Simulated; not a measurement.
Crystal: SrN2.

```
Sr N
1.0
    -1.90552    1.90552    3.14503
     1.90552   -1.90552    3.14503
     1.90552    1.90552   -3.14503
Sr N
1 2
Direct
  0.00000 0.00000 0.00000
  0.40071 0.40071 0.00000
  0.59929 0.59929 0.00000
```

The cell comes from a database or a generator and needn't be the stable form of this composition.

| Quantity | Value |
| --- | --- |
| Program | unnamed code |
| Task | single point |
| Functional | PBE |
| Potentials or basis | built-in PAW |
| Cutoff | 420 eV (not typed: the program's choice for these potentials) |
| k mesh | 10 × 10 × 10 |
| Occupations | fermi-dirac, width 0.05 eV |
| Spin | no spin polarisation |

On this cell: pressure 1.1 GPa; largest force 0.081 eV/Å; band gap on the k mesh none (metal or under the smearing width).

The same run follows on a disturbed copy (atoms moved at random, drawn with an rms of 0.05 Å):

```xyz
3
Lattice="-1.9055 1.9055 3.1450 1.9055 -1.9055 3.1450 1.9055 1.9055 -3.1450" Properties=species:S:1:pos:R:3 pbc="T T T"
Sr   -0.0336    0.0111   -0.0312
N    -0.0335    0.0076    2.4979
N    -0.0234   -0.0078    3.7227
```

Q: What does the disturbed cell give?

A: The energy (extrapolated to zero smearing) moves by +7.1 meV/atom; pressure 3.1 GPa; largest force 1.671 eV/Å; band gap on the k mesh none (metal or under the smearing width).

Forces on the atoms (eV/Å):
```
Sr   0.023 -0.049 -0.022
N    0.009 -0.006 -1.648
N   -0.032  0.056  1.670
```

Stress tensor (GPa, compression positive):
```
 1.55 -0.01  0.05
-0.01  1.54 -0.08
 0.05 -0.08  6.31
```

Of two timed runs behind this (PBE single point; inputs of 3 atoms), the shorter took 2.5 s of wall time and the longer 22 s, on 2 threads of Intel Xeon at 2.7 GHz. Launch command: `dft run input.yaml --threads 2 --pin off --max-ram 5120MiB --backend cpu --events-out ev --progress --plain --runs-dir out`. The hosts were shared, and the program was a development build.
